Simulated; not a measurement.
# TaSe2 (P-3m1): single point with PBE

Aim: the single point of TaSe2 with PBE.

All numbers are computed with an electronic-structure code; they aren't measurements. Logs are shortened: lines on timing, memory, paths and dates and some standing lists are left out, and cuts for length are marked.

## Step 1: The crystal as given

Symmetry: P-3m1, No. 164, trigonal system. The conventional cell has a = 3.510 Å, b = 3.510 Å, c = 6.600 Å, α = 90.00°, β = 90.00°, γ = 120.00°. Ta (site symmetry -3m) is surrounded by 6 Se at 2.60 Å. Se (site symmetry 3m) is surrounded by 3 Ta at 2.60 Å.

The cell is a database's computed one.

## Step 2: Single point, PBE

input.yaml reads:

```yaml
crystal:
  lattice:
    - [3.5098476785, 0.0, 0.0]
    - [-1.7549238393, 3.039617253, 0.0]
    - [0.0, 0.0, 6.59959885]
  atoms:
    - { symbol: Ta, position: [0.0, 0.0, 0.0] }
    - { symbol: Se, position: [0.3333333333, 0.6666666667, 0.24660727] }
    - { symbol: Se, position: [0.6666666667, 0.3333333333, 0.75339273] }
kpoints:
  mp_grid: { grid: [6, 6, 3] }
scf:
  occupations: { method: fermi_dirac, width: 0.04 }
hamiltonian:
  xc: pbe
  pseudopotentials: { kind: all_electron, lapw: { basis_error: 0.002 } }
output:
  forces: true
  stress: true
  eigenvalues: true
```

Potentials or basis: all-electron LAPW, scalar-relativistic.

Command:

```sh
$ dft run input.yaml --threads 2 --pin off --max-ram 6144MiB --backend cpu --events-out ev --progress --plain --runs-dir out
```

Log:

```text
Warning: RAYON_NUM_THREADS=2 ignored (pool sized by the plan → 2); use --threads N
LAPW: plane waves up to 8.428 Å⁻¹, error target 2.0e-3 eV per atom; small_component_spin mean_spin; Se in spheres of 1.229 Å, 24 of its electrons in bands, Dirac shells []; Ta in spheres of 1.370 Å, 43 of its electrons in bands, Dirac shells [] (how accurate: hamiltonian.pseudopotentials.lapw.basis_error, Limitations)
Engine: dft, x86_64-unknown-linux-gnu
Pseudopotentials: kind: all_electron
Pseudopotential: Ta, LAPW, valence charge 43, lapw/all_electron/scalar/gaussian/Ta, Koelling and Harmon's equation, gaussian nucleus
Pseudopotential: Se, LAPW, valence charge 24, lapw/all_electron/scalar/gaussian/Se, Koelling and Harmon's equation, gaussian nucleus
Functional definition: PBE
  parameter kappa = 0.804
  parameter beta = 0.06672455060314922
  exchange = pbe_x(kappa = kappa, mu = beta*pi^2/3)
  correlation = pbe_c(beta = beta)
Crystal: 3 atoms, lattice volume = 70.408 Å³
Basis set: ecut = 270.607240980558 eV, 713 PW (Γ), exchange–correlation at level 2
Bands: 55, of which v1, the nominal top of the filled ones, is band 46 counted from 1 (45 counted from 0)
Symmetry: 12 space group operations
Space group: P-3m1 (ITA 164), of the structure as read, at distance tolerance 4.1e-5 Å
k-points: 17 of 108
Non-local potential: Ta, projectors of the file, none
Non-local potential: Se, projectors of the file, none
Initial density: superposition of atomic densities (chi_scale 0.1, normalization cell, long waves kept (reshape's long-wave potential 0.40 eV rms))
Initial wavefunctions: plane waves of lowest kinetic energy (no species holds an atomic orbital)
Functional: x = pbe(κ = 0.804, μ = 0.2195149727645171), c = pbe(β = 0.06672455060314922)
iter 1 solved again at ethr=9.60e-4 eV; its pass at ethr=1.00e-1 eV (dr2=8.73e-1 eV) is discarded
SCF iter   1: F=—  HF=-556823.120953 eV  |F-HF|=—  |Δ(HF+E_count)|=         —  Δρ=3.07e-2  dr2=8.74e-1  ethr=9.60e-4  ⟨swp⟩=2.1  Hψ=5736  notcnv=0
preconditioner: auto → LDOS  [insulator: Δε(μ)=0.168 eV  Ē_g=17.433 eV  σ=0.040 eV  W_gap=0.72  n_scr=34 (ndim 8)  ℏωp=24.6 eV  f_vac=0.200  D(μ)=1.96/eV (n_scr^D=10)  ε∞_Penn≈3.0  β→1.0]
SCF iter   2: F=—  HF=-556822.862391 eV  |F-HF|=—  |Δ(HF+E_count)|=   2.59e-1  Δρ=1.16e-2  dr2=1.25e-1  ethr=9.60e-4  ⟨swp⟩=3.0  Hψ=2991  notcnv=0
SCF iter   3: F=—  HF=-556822.856396 eV  |F-HF|=—  |Δ(HF+E_count)|=   5.99e-3  Δρ=4.73e-3  dr2=2.07e-2  ethr=1.38e-4  ⟨swp⟩=3.0  Hψ=3015  notcnv=0
SCF iter   4: F=—  HF=-556822.798889 eV  |F-HF|=—  |Δ(HF+E_count)|=   5.75e-2  Δρ=3.19e-3  dr2=9.57e-3  ethr=2.27e-5  ⟨swp⟩=2.0  Hψ=2755  notcnv=0
iter 5 solved again at ethr=7.71e-7 eV; its pass at ethr=1.05e-5 eV (dr2=7.01e-4 eV) is discarded
SCF iter   5: F=—  HF=-556822.794298 eV  |F-HF|=—  |Δ(HF+E_count)|=         —  Δρ=9.52e-4  dr2=7.02e-4  ethr=7.71e-7  ⟨swp⟩=2.0  Hψ=4669  notcnv=0
the basis was enlarged: its passes take 151.8 KiB over the memory plan, 2 of 2 planned eigensolver slots
SCF iter   6: F=—  HF=-556822.793926 eV  |F-HF|=—  |Δ(HF+E_count)|=   3.72e-4  Δρ=1.83e-4  dr2=2.50e-5  ethr=7.71e-7  ⟨swp⟩=2.0  Hψ=2755  notcnv=0
SCF iter   7: F=—  HF=-556822.793903 eV  |F-HF|=—  |Δ(HF+E_count)|=   2.26e-5  Δρ=4.88e-5  dr2=1.56e-6  ethr=2.74e-8  ⟨swp⟩=2.4  Hψ=2763  notcnv=0
SCF iter   8: F=—  HF=-556822.793902 eV  |F-HF|=—  |Δ(HF+E_count)|=   8.44e-7  Δρ=1.81e-5  dr2=2.54e-7  ethr=1.71e-9  ⟨swp⟩=3.0  Hψ=2846  notcnv=0
SCF iter   9: F=-556822.793901 eV  HF=-556822.793901 eV  |F-HF|=4.26e-8  |Δ(HF+E_count)|=   7.91e-7  Δρ=4.66e-6  dr2=1.82e-8  ethr=2.79e-10  ⟨swp⟩=3.0  Hψ=2817  notcnv=0
SCF 1 converged in 9 iterations: F = -556822.793901 eV  dr2 = 1.82e-8
SCF converged after 9 iterations
Free energy (F): -556822.793901 eV
Harris-Foulkes:  -556822.793901 eV  (|F-HF|=4.26e-8)
Internal energy: -556822.780830 eV  (E = F + TS)
E sigma→0 (E₀):  -556822.787366 eV
Entropy (-TS):   -0.013071 eV (-4.357 meV/atom)
Fermi energy:    12.790228 eV
--- Per-component energies (eV) ---
  E_band       = -7692.353253
  E_kinetic    = 609323.652208
  E_xc         = -13415.173678
  E_electrostatic = -1152731.259361  (all electrons and nuclei)
  E_smearing   = -0.013071  (= −TS)
  E_closure    = 0.000000  (closes the sum)
  E_atoms      = -556803.713571  (free atoms, spherical and without spin; not in F)
  Σ components = -556822.793901   (vs F -556822.793901, Δ=0.00e0)
  Basis errors (estimates in eV, not in F): energy 8.2e-4 per atom: plane waves 7.4e-4 (4.3e-4 summed), levels above the bands 2.0e-96, relativity 6.4e-8, radial functions 8.2e-5, core shells 5.1e-8; eigenvalues (radial functions only) 2.1e-6; not estimated: angular momenta, meshes, grids; target (lapw.basis_error) 2.0e-3; muffin-tin radii Se 1.229 Å, Ta 1.370 Å
--- Forces (eV/Å), atoms counted from 1 ---
  atom   1  Ta    -0.00000000     0.00000000     0.00000000
  atom   2  Se     0.00000000     0.00000000     0.27395906
  atom   3  Se    -0.00000000    -0.00000000    -0.27395906
  max |Σ_I F_I| component: 5.78e-19 eV/Å
--- Stress (GPa, compression-positive) ---
        1.055396       0.000000       0.000000
        0.000000       1.055396       0.000000
        0.000000       0.000000       2.324711
  P = ⅓ Tr σ = 1.4785 GPa (14.785 kbar)
--- Band table (eV; the first three rows and the last of 17) ---
  k-point 0: bands = ["-383.5123", "-383.5123", "-383.4769", "-205.0756", "-205.0756", "-205.0439", "-205.0380", "-205.0380", "-195.3901", "-195.3901", "-134.8605", "-134.8605", "-134.8605", "-134.8605", "-134.8514", "-134.8514", "-56.0804", "-35.0822", "-35.0822", "-35.0817", "-35.0817", "-35.0734", "-35.0734", "-35.0731", "-35.0731", "-35.0690", "-35.0687", "-22.5549", "-22.5549", "-22.5079", "-7.9750", "-7.9572", "-7.9251", "-7.9251", "-7.9117", "-7.9067", "-7.9067", "-1.9462", "-0.5819", "6.3595", "9.4832", "9.4832", "11.3865", "12.5754", "12.5754", "12.6802", "12.8731", "12.8731", "16.5925", "16.5925", "16.9534", "17.8671", "21.8217", "21.8217", "23.0841"]
  k-point 1: bands = ["-383.5123", "-383.5123", "-383.4769", "-205.0756", "-205.0756", "-205.0439", "-205.0380", "-205.0380", "-195.3901", "-195.3901", "-134.8605", "-134.8605", "-134.8605", "-134.8605", "-134.8514", "-134.8514", "-56.0804", "-35.0823", "-35.0823", "-35.0816", "-35.0816", "-35.0734", "-35.0734", "-35.0732", "-35.0732", "-35.0690", "-35.0688", "-22.5549", "-22.5549", "-22.5079", "-7.9750", "-7.9572", "-7.9251", "-7.9251", "-7.9117", "-7.9067", "-7.9067", "-1.8324", "-0.7712", "6.9307", "9.4975", "9.4975", "9.9682", "12.5064", "12.5064", "12.8658", "12.8658", "13.3240", "16.7594", "16.7594", "17.9283", "18.2058", "21.4671", "21.8994", "21.8994"]
  k-point 2: bands = ["-383.5123", "-383.5123", "-383.4769", "-205.0756", "-205.0756", "-205.0439", "-205.0380", "-205.0380", "-195.3901", "-195.3901", "-134.8605", "-134.8605", "-134.8605", "-134.8605", "-134.8514", "-134.8514", "-56.0788", "-35.0821", "-35.0819", "-35.0818", "-35.0814", "-35.0736", "-35.0733", "-35.0732", "-35.0730", "-35.0688", "-35.0685", "-22.5991", "-22.5651", "-22.4985", "-7.9723", "-7.9599", "-7.9259", "-7.9239", "-7.9103", "-7.9081", "-7.9070", "-1.6039", "-0.5117", "6.8193", "8.7628", "9.6218", "10.2158", "11.4746", "11.5072", "12.5228", "13.5962", "13.9233", "16.0602", "16.5767", "18.5268", "19.4725", "21.2391", "21.8230", "23.0132"]
  k-point 16: bands = ["-383.5123", "-383.5123", "-383.4769", "-205.0756", "-205.0756", "-205.0439", "-205.0380", "-205.0380", "-195.3901", "-195.3901", "-134.8605", "-134.8605", "-134.8605", "-134.8605", "-134.8514", "-134.8514", "-56.0733", "-35.0821", "-35.0813", "-35.0813", "-35.0807", "-35.0733", "-35.0733", "-35.0731", "-35.0730", "-35.0678", "-35.0678", "-22.6759", "-22.6759", "-22.4658", "-7.9693", "-7.9628", "-7.9243", "-7.9243", "-7.9105", "-7.9105", "-7.9055", "-0.1367", "-0.1367", "7.5825", "7.8278", "7.8278", "9.3456", "9.4310", "9.4310", "13.9726", "14.0840", "14.0840", "16.9499", "16.9499", "18.6516", "20.2043", "20.2043", "21.0454", "23.5146"]
```

Wall time 16 s (2 threads of Intel Xeon Platinum 8259CL at 2.50GHz (Skylake/Cascade Lake), shared host); peak memory 0.5 GiB.

Results:

```
Free energy            : -556822.7939 eV
Pressure               : 1.5 GPa
Largest force          : 0.274 eV/Å
Band gap on the k mesh : none (metal or under the smearing width)
```

Forces in eV/Å, atoms in the order of the input:
```
Ta   0.000  0.000  0.000
Se   0.000  0.000  0.274
Se   0.000  0.000 -0.274
```

Caveat: the k mesh is thin for a metal, which can move the energy by tens of meV per atom; this functional lacks dispersion, which binds the layers, so the pressure and a relaxed spacing across them are unreliable.
